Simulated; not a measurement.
# AlAs: a single-point run

Aim: a sound single-point run of AlAs. The structure is shown as the input types it.

Program: an electronic-structure code. Level of theory: DFT, PBEsol, PAW with the program's default frozen-core files, scalar-relativistic; levels and slopes on a fine mesh, independent-particle optical spectra. These are calculated values, not measurements.

### 1 Starting point

Symmetry: F-43m, No. 216, cubic system. Conventional cell: a = 5.675 Å, b = 5.675 Å, c = 5.675 Å, α = 90.00°, β = 90.00°, γ = 90.00°. Around Al (site symmetry -43m) lie 4 As at 2.46 Å. Around As (site symmetry -43m) lie 4 Al at 2.46 Å.

As a file:

```cif
data_structure
_symmetry_space_group_name_H-M 'F-43m'
_symmetry_Int_Tables_number 216
_cell_length_a 5.6747
_cell_length_b 5.6747
_cell_length_c 5.6747
_cell_angle_alpha 90.000
_cell_angle_beta 90.000
_cell_angle_gamma 90.000
_cell_volume 182.73
loop_
_atom_site_label
_atom_site_type_symbol
_atom_site_symmetry_multiplicity
_atom_site_Wyckoff_symbol
_atom_site_fract_x
_atom_site_fract_y
_atom_site_fract_z
_atom_site_occupancy
Al1 Al 4 a 0.00000 0.00000 0.00000 1
As1 As 4 c 0.25000 0.25000 0.25000 1
```

### 2 The run

input.yaml

```yaml
crystal:
  lattice:
    - [0.0, 2.83732598783, 2.83732598783]
    - [2.83732598783, 0.0, 2.83732598783]
    - [2.83732598783, 2.83732598783, 0.0]
  atoms:
    - { symbol: Al, position: [0.0, 0.0, 0.0], spin: 2.0 }
    - { symbol: As, position: [0.75, 0.75, 0.75] }
kpoints:
  mp_grid: { grid: [8, 8, 8] }
scf:
  occupations: { method: fixed }
  max_iter: 75
hamiltonian:
  xc: pbesol
  pseudopotentials: { kind: paw }
output:
  forces: true
  stress: true
  eigenvalues: true
  eigenstates:
    nscf_kmesh: { grid: [12, 12, 12] }
    de_dk: true
    e_range: [-9, 11.34395553269]
  optics:
    e_range: [0, 30]
    de: 0.2
    sigma: 0.1
    bands: { spectra_wanted_up_to: 30 }
    nscf_kmesh: { grid: [12, 12, 12] }
checkpoint:
  write: ck
  write_wavefunctions: false
```

Command:

```bash
$ dft run input.yaml --threads 1 --pin off --max-ram 3072MiB --backend cpu --events-out ev --progress --plain --runs-dir out
```

What happens when this is run?

Nothing was computed: the input was turned down at the start. Its message: «inconsistent input (magnetization.spin_polarized): false but per-atom `spin:`, `per_species`, `initial_magnetization`, `magnetic_field`, or `spin_locking` is set»

Moments need two spin channels, and the input asks for one.

Fix: make the spin settings agree.
